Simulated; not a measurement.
# How fast does H move in V?

Theory: DFT PBE, scalar-relativistic, plane waves, PAW. Settings: 420 eV cutoff, 4×4×4 k-mesh, shifted by half a step, Gaussian smearing of 0.10 eV, no spin polarisation.

Host crystal, relaxed:

```cif
data_structure
_symmetry_space_group_name_H-M 'P 1'
_symmetry_Int_Tables_number 1
_cell_length_a 2.5956
_cell_length_b 2.5956
_cell_length_c 2.5956
_cell_angle_alpha 109.471
_cell_angle_beta 109.471
_cell_angle_gamma 109.471
_cell_volume 13.46
loop_
_atom_site_label
_atom_site_type_symbol
_atom_site_fract_x
_atom_site_fract_y
_atom_site_fract_z
_atom_site_occupancy
V1 V 0.00000 0.00000 0.00000 1
```

In a supercell of 16 host sites, interstitial H hops to an equivalent place, moving 1.06 Å. Climbing-image nudged elastic band at fixed cell; the order of the saddle wasn't checked, and the small cell leaves errors of about a tenth of an eV. Zero-point motion and tunnelling, which matter for H, are left out.

```csv
image,path (Å),E − E(0) (eV)
0,0.00,0.000
1,0.27,0.070
2,0.54,0.143
3,0.81,0.070
4,1.08,0.000
```

Task: What are the barriers forward and back, and what attempt frequency does the shape suggest?

Result: Forward 0.14 eV, back 0.14 eV, the ends being level. For a sinusoidal profile E_b sin²(πx/l), with the H atom alone moving, ν = (1/l)√(E_b/2m) = 2.5×10¹³ s⁻¹, within an order of magnitude of the customary 10¹³ s⁻¹; a true prefactor needs the vibrations at the minimum and at the saddle.

Task: With ν = 10¹³ s⁻¹, give the forward jump rate along this one path, the wait 1/k for that jump, the diffusivity D ≈ l²k and the distance √(Dt) covered in an hour at 300, 600 and 1000 K, taking the host as solid throughout.

Result: k = ν exp(−E_b/k_BT):
```
T (K) k (1/s) wait (s) D (cm²/s)  √(Dt) in 1 h (nm)
  300  4.0×10¹⁰  2.5×10⁻¹¹   4.5×10⁻⁶            1.3×10⁶
  600  6.3×10¹¹  1.6×10⁻¹²   7.1×10⁻⁵            5.1×10⁶
 1000  1.9×10¹²  5.2×10⁻¹³   2.1×10⁻⁴            8.8×10⁶
```

D = l²k holds for six equivalent jumps in three dimensions (z l²k/6) and is a scale otherwise. Long-range transport needs a connected net of such jumps, and traps slow it. D is that of an interstitial already there. An error of 0.1 eV in the barrier changes k by a factor of 48 at 300 K and 3.2 at 1000 K.

Cost: 1 run of about 20 core-minutes, on Arm Neoverse V2 (shared hosts).